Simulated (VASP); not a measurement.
# GeS (Cmcm) in VASP: single point with PBEsol

Aim: the single point of GeS with PBEsol.

Everything below comes from runs of VASP 6.6.1. Logs are shortened: lines on timing, memory, paths and dates and some standing lists are left out, and cuts for length are marked.

## (1) The structure

It takes space group Cmcm (No. 63, orthorhombic). Conventional cell: a = 3.868 Å, b = 11.058 Å, c = 3.862 Å, α = 90.00°, β = 90.00°, γ = 90.00°. Ge (site symmetry m2m) has 1 S at 2.35 Å as nearest neighbours. S (site symmetry m2m) is surrounded by 1 Ge at 2.35 Å.

Measurements of this composition are mostly on another form, of space group No. 62.

## (2) Single point, PBEsol

INCAR

```
SYSTEM = GeS
ALGO     = Fast           ! electronic algorithm
EDIFF    = 1E-7           ! SCF threshold, eV
ENCUT    = 520            ! plane-wave cutoff, eV
GGA      = PS             ! functional
ISIF     = 2              ! what is computed and relaxed
ISMEAR   = 0              ! smearing method
LASPH    = .TRUE.         ! aspherical terms in the spheres
LCHARG   = .TRUE.         ! write CHGCAR
LELF     = .TRUE.         ! ELF
LREAL    = .FALSE.        ! projectors in reciprocal space
LVHAR    = .TRUE.       
LWAVE    = .FALSE.        ! write WAVECAR
NBANDS   = 28             ! bands
NELM     = 100            ! most SCF steps
PREC     = Accurate       ! precision mode
SIGMA    = 0.1            ! smearing width, eV
```

KPOINTS

```
k-points
0
G
  6 6 6
  0 0 0
```

POSCAR

```
GeS
1.0
    1.9341189539     -5.5289978241      0.0000000000
    1.9341189539      5.5289978241      0.0000000000
    0.0000000000      0.0000000000      3.8617507100
Ge S
2 2
Direct
    0.8616998500      0.1383001500      0.2500000000
    0.1383001500      0.8616998500      0.7500000000
    0.6490967200      0.3509032800      0.2500000000
    0.3509032800      0.6490967200      0.7500000000
```

Potentials or basis: VASP PAW PBE potentials, release 64 (Ge_d, S).

The run is started by

```console
cat potpaw_PBE.64/Ge_d/POTCAR potpaw_PBE.64/S/POTCAR > POTCAR
mpirun -np 1 vasp_std > vasp.out
```

OUTCAR:

```text
SYSTEM = GeS
   EDIFF = 1E-7
   ENCUT = 520
   GGA = PS
   ISIF = 2
   ISMEAR = 0
   LASPH = .TRUE.
   LREAL = .FALSE.
   NELM = 100
   PREC = Accurate

 ion  position               nearest neighbor table
   1  0.862  0.138  0.250-   3 2.35   4 2.74   4 2.74   4 2.74   4 2.74
   2  0.138  0.862  0.750-   4 2.35   3 2.74   3 2.74   3 2.74   3 2.74
   3  0.649  0.351  0.250-   1 2.35   2 2.74   2 2.74   2 2.74   2 2.74
   4  0.351  0.649  0.750-   2 2.35   1 2.74   1 2.74   1 2.74   1 2.74

  LATTYP: Found a base centered orthorhombic cell.
 ALAT       =     3.8682379078
 B/A-ratio  =     2.8586648267
 C/A-ratio  =     0.9983229579

  Lattice vectors:

 A1 = (   1.9341189539,  -5.5289978241,   0.0000000000)
 A2 = (   1.9341189539,   5.5289978241,   0.0000000000)
 A3 = (   0.0000000000,   0.0000000000,   3.8617507100)

Analysis of symmetry for initial positions (statically):
=====================================================================
 Subroutine PRICEL returns:
 Original cell was already a primitive cell.

 Routine SETGRP: Setting up the symmetry group for a
 base centered orthorhombic supercell.

 Subroutine GETGRP returns: Found  8 space group operations
 (whereof  4 operations were pure point group operations)
 out of a pool of  8 trial point group operations.

The static configuration has the point symmetry C_2h.
 The point group associated with its full space group is D_2h.

Analysis of symmetry for dynamics (positions and initial velocities):
=====================================================================
 Subroutine PRICEL returns:
 Original cell was already a primitive cell.

 Routine SETGRP: Setting up the symmetry group for a
 base centered orthorhombic supercell.

 Subroutine GETGRP returns: Found  8 space group operations
 (whereof  4 operations were pure point group operations)
 out of a pool of  8 trial point group operations.

The dynamic configuration has the point symmetry C_2h.
 The point group associated with its full space group is D_2h.

 Subroutine INISYM returns: Found  8 space group operations
 (whereof  4 operations are pure point group operations),
 and found     1 'primitive' translations

----------------------------------------------------------------------------------------

                                     Primitive cell

  volume of cell :      82.5931

  direct lattice vectors                    reciprocal lattice vectors
     1.934118954 -5.528997824  0.000000000     0.258515640 -0.090432302  0.000000000
     1.934118954  5.528997824  0.000000000     0.258515640  0.090432302  0.000000000
     0.000000000  0.000000000  3.861750710     0.000000000  0.000000000  0.258949910

  length of vectors
     5.857527897  5.857527897  3.861750710     0.273876501  0.273876501  0.258949910

  position of ions in fractional coordinates (direct lattice)
     0.861699850  0.138300150  0.250000000
     0.138300150  0.861699850  0.750000000
     0.649096720  0.350903280  0.250000000
     0.350903280  0.649096720  0.750000000

  ion indices of the primitive-cell ions
   primitive index   ion index
                 1           1
                 2           2
                 3           3
                 4           4

----------------------------------------------------------------------------------------

 KPOINTS: k-points

Automatic generation of k-mesh.
 Grid dimensions read from file:
 generate k-points for:    6    6    6

 Generating k-lattice:

  Cartesian coordinates                     Fractional coordinates (reciprocal lattice)
     0.043085940 -0.015072050  0.000000000     0.166666667 -0.000000000  0.000000000
     0.043085940  0.015072050  0.000000000    -0.000000000  0.166666667  0.000000000
     0.000000000  0.000000000  0.043158318     0.000000000  0.000000000  0.166666667

  Length of vectors
     0.045646083  0.045646083  0.043158318

  Shift w.r.t. Gamma in fractional coordinates (k-lattice)
     0.000000000  0.000000000  0.000000000

 Subroutine IBZKPT returns following result:
 ===========================================

 Found     52 irreducible k-points:

 Following reciprocal coordinates:
            Coordinates               Weight
  0.000000  0.000000  0.000000      1.000000
  0.166667 -0.000000  0.000000      4.000000
  0.333333 -0.000000  0.000000      4.000000
  0.500000 -0.000000  0.000000      2.000000
  0.166667  0.166667  0.000000      2.000000
  0.333333  0.166667  0.000000      4.000000
[... 16 lines left out ...]
  0.333333  0.333333  0.166667      4.000000
  0.500000  0.333333  0.166667      8.000000
 [... further k-points ...]
   k-points           NKPTS =     52   k-points in BZ     NKDIM =     52   number of bands    NBANDS=     28
   number of dos      NEDOS =    301   number of ions     NIONS =      4
   total plane-waves  NPLWV =  69120
   dimension x,y,z NGX =    48 NGY =   48 NGZ =   30
   dimension x,y,z NGXF=    96 NGYF=   96 NGZF=   60
   ions per type =               2   2
   NGX,Y,Z   is equivalent  to a cutoff of  13.62, 13.62, 12.91 a.u.
   NGXF,Y,Z  is equivalent  to a cutoff of  27.25, 27.25, 25.83 a.u.
 SYSTEM =  GeS
   PREC   = accura    normal or accurate (medium, high low for compatibility)
   ISTART =      0    job   : 0-new  1-cont  2-samecut
   ICHARG =      2    charge: 1-file 2-atom 10-const
   ISPIN  =      1    spin polarized calculation?
   LNONCOLLINEAR =      F non collinear calculations
   LSORBIT =      F    spin-orbit coupling
   LASPH  =      T    aspherical Exc in radial PAW
   ENCUT  =  520.0 eV  38.22 Ry    6.18 a.u.  10.89 10.89  7.18*2*pi/ulx,y,z
   NELM   =    100;   NELMIN=  2; NELMDL= -5     # of ELM steps
   EDIFF  = 0.1E-06   stopping-criterion for ELM
   LREAL  =      F    real-space projection
   EDIFFG = 0.1E-05   stopping-criterion for IOM
   NSW    =      0    number of steps for IOM
   IBRION =     -1    ionic relax: 0-MD 1-quasi-New 2-CG
   NFREE  =      0    steps in history (QN), initial steepest desc. (CG)
   ISIF   =      2    stress and relaxation
   ISYM   =      2    0-nonsym 1-usesym 2-fastsym
   POTIM  = 0.5000    time-step for ionic-motion
   TEBEG  =    0.0;   TEEND  =   0.0 temperature during run
   PSTRESS=    0.0 pullay stress
   NELECT =      40.0000    total number of electrons
   NUPDOWN=      -1.0000    fix difference up-down
   EMIN   =  10.00;   EMAX   =-10.00  energy-range for DOS
   EFERMI =   0.00;   METHOD = LEGACY
   ISMEAR =     0;   SIGMA  =   0.10  broadening in eV -4-tet -1-fermi 0-gaus
   EFERMI_NEDOS =   21; number of points for ismear=-14 and -15
   IALGO  =     68    algorithm
   IMIX   =      4    mixing-type and parameters
     AMIX     =   0.40;   BMIX     =  1.00
     AMIX_MAG =   1.60;   BMIX_MAG =  1.00
  volume/ion in A,a.u.               =      20.65       139.34
  Fermi-wavevector in a.u.,A,eV,Ry     =   1.285623  2.429475 22.488061  1.652826
  Thomas-Fermi vector in A             =   2.417746
   LORBIT       =      0    0 simple, 1 ext, 2 COOP (PROOUT), +10 PAW based schemes
   GGA     = PS    functional components
   LHFCALC =     F    Hartree Fock is set to
   AEXX    =    0.0000 exact exchange contribution
   IVDW    =     0    specifies the selected vdW correction
   LEPSILON=     F    determine dielectric tensor
   LRPA    =     F    only Hartree local field effects (RPA)
 non-spin polarized calculation
 RMM-DIIS sequential band-by-band and
 Gauss-broadening in eV      SIGMA  =   0.10
  energy-cutoff  :      520.00
  volume of cell :       82.59
 maximum number of plane-waves:      2253
 NGX is ok and might be reduce to    48
   NGX = 21   NGY = 21   NGZ = 15

 number of electron      39.9999996 magnetization

 Free energy of the ion-electron system (eV)
  ---------------------------------------------------
  ext. energy  EPLUGINS =         0.00000000
  ---------------------------------------------------
  free energy    TOTEN  =       -19.65410545 eV

  energy without entropy =      -19.65409503  energy(sigma->0) =      -19.65410024

 E-fermi :   5.2303     XC(G=0): -10.2788

 val. band max:        5.0163241113   @ k =   0.5000   0.5000   0.3333
 cond. band min:       5.4289385110   @ k =   0.5000   0.5000   0.0000
 fundamental gap:      0.4126143997
 Fermi energy:         5.2302735367

 k-point     1 :       0.0000    0.0000    0.0000
  band No.  band energies     occupation
      1     -19.5778      2.00000
      2     -19.5745      2.00000
      3     -19.5742      2.00000
      4     -19.5704      2.00000
      5     -19.5285      2.00000
      6     -19.5209      2.00000
[... 20 lines left out ...]
     27      10.9377      0.00000
     28      11.7504      0.00000

 k-point     2 :       0.1667   -0.0000    0.0000
  band No.  band energies     occupation
      1     -19.5763      2.00000
      2     -19.5752      2.00000
      3     -19.5731      2.00000
      4     -19.5717      2.00000
      5     -19.5268      2.00000
      6     -19.5199      2.00000
[... 20 lines left out ...]
     27      10.7345      0.00000
     28      12.1225      0.00000

 k-point     3 :       0.3333   -0.0000    0.0000
  band No.  band energies     occupation
      1     -19.5765      2.00000
      2     -19.5744      2.00000
      3     -19.5731      2.00000
      4     -19.5711      2.00000
      5     -19.5228      2.00000
      6     -19.5173      2.00000
[... 20 lines left out ...]
     27      12.2720      0.00000
     28      13.2431      0.00000

 k-point     4 :       0.5000   -0.0000    0.0000
  band No.  band energies     occupation
      1     -19.5769      2.00000
      2     -19.5760      2.00000
      3     -19.5708      2.00000
      4     -19.5707      2.00000
      5     -19.5197      2.00000
      6     -19.5187      2.00000
[... 20 lines left out ...]
     27      13.5197      0.00000
     28      14.8204      0.00000

 k-point     5 :       0.1667    0.1667    0.0000
  band No.  band energies     occupation
      1     -19.5762      2.00000
      2     -19.5747      2.00000
      3     -19.5731      2.00000
      4     -19.5711      2.00000
      5     -19.5223      2.00000
      6     -19.5181      2.00000
[... 20 lines left out ...]
     27      12.2281      0.00000
     28      12.8360      0.00000

 k-point     6 :       0.3333    0.1667    0.0000
  band No.  band energies     occupation
      1     -19.5770      2.00000
      2     -19.5760      2.00000
      3     -19.5708      2.00000
      4     -19.5707      2.00000
      5     -19.5200      2.00000
      6     -19.5182      2.00000
[... 463 lines left out ...]
      5     -19.5257      2.00000
      6     -19.5195      2.00000
[... 20 lines left out ...]
     27      11.8499      0.00000
     28      12.7998      0.00000

 k-point    22 :      -0.1667    0.1667    0.1667
  band No.  band energies     occupation
      1     -19.5763      2.00000
      2     -19.5754      2.00000
      3     -19.5730      2.00000
      4     -19.5716      2.00000
      5     -19.5271      2.00000
      6     -19.5199      2.00000
[... 20 lines left out ...]
     27      10.5996      0.00000
     28      12.1968      0.00000

 k-point    23 :       0.3333    0.3333    0.1667
  band No.  band energies     occupation
      1     -19.5785      2.00000
      2     -19.5757      2.00000
      3     -19.5714      2.00000
      4     -19.5696      2.00000
      5     -19.5225      2.00000
      6     -19.5183      2.00000
[... 20 lines left out ...]
     27      11.6995      0.00000
     28      12.9963      0.00000

 k-point    24 :       0.5000    0.3333    0.1667
  band No.  band energies     occupation
      1     -19.5768      2.00000
      2     -19.5748      2.00000
      3     -19.5726      2.00000
      4     -19.5716      2.00000
      5     -19.5263      2.00000
      6     -19.5183      2.00000
[... 20 lines left out ...]
     27      11.8401      0.00000
     28      12.0751      0.00000

 [... further k-points ...]
[... 5 lines left out ...]
  --------------------------------------------------------------------------------------
  -------------------------------------------------------------------------------------
  Total       -1.1375346     -0.4332365     -1.1181076      0.0000000      0.0000000      0.0000000
  in kB      -22.0663942     -8.4041110    -21.6895409      0.0000000      0.0000000      0.0000000
  external PRESSURE =     -17.3866820 kB  Pullay stress =       0.0000000 kB

 VOLUME and BASIS-vectors are now :
 -----------------------------------------------------------------------------
  energy-cutoff  :      520.00
  volume of cell :       82.59
      direct lattice vectors                 reciprocal lattice vectors
     1.934118954 -5.528997824  0.000000000     0.258515640 -0.090432302  0.000000000
     1.934118954  5.528997824  0.000000000     0.258515640  0.090432302  0.000000000
     0.000000000  0.000000000  3.861750710     0.000000000  0.000000000  0.258949910

 POSITION                                       TOTAL-FORCE (eV/Angst)
 -----------------------------------------------------------------------------------
      1.93412     -3.99968      0.96544         0.000000     -0.097185     -0.000000
      1.93412      3.99968      2.89631         0.000000      0.097185      0.000000
      1.93412     -1.64871      0.96544         0.000000      0.172810      0.000000
      1.93412      1.64871      2.89631         0.000000     -0.172810      0.000000
 -----------------------------------------------------------------------------------
    total drift:                                0.000000     -0.000000     -0.000000

  FREE ENERGIE OF THE ION-ELECTRON SYSTEM (eV)
  ---------------------------------------------------
  free  energy   TOTEN  =       -19.6541054487 eV

  energy  without entropy=      -19.6540950322  energy(sigma->0) =      -19.65410024
```

Wall time 2.6 min (1 thread of AMD EPYC 7R13 (Zen 3), shared host); peak memory 0.26 GiB.

Results:

| Property | Result |
| --- | --- |
| Free energy | -19.6541 eV |
| Pressure | -1.7 GPa |
| Largest force | 0.173 eV/Å |
| Band gap on the k mesh | 0.41 eV, indirect (least direct gap 0.97 eV) |

Forces in eV/Å, atoms in the order of the input:
```
Ge   0.000 -0.097  0.000
Ge   0.000  0.097  0.000
S    0.000  0.173  0.000
S    0.000 -0.173  0.000
```

Stress tensor (GPa, compression positive):
```
-2.21  0.00  0.00
 0.00 -0.84  0.00
 0.00  0.00 -2.17
```

Caveat: the PAW data sets were made with another functional, which shifts forces and pressure a little. A k mesh can miss the band edges.
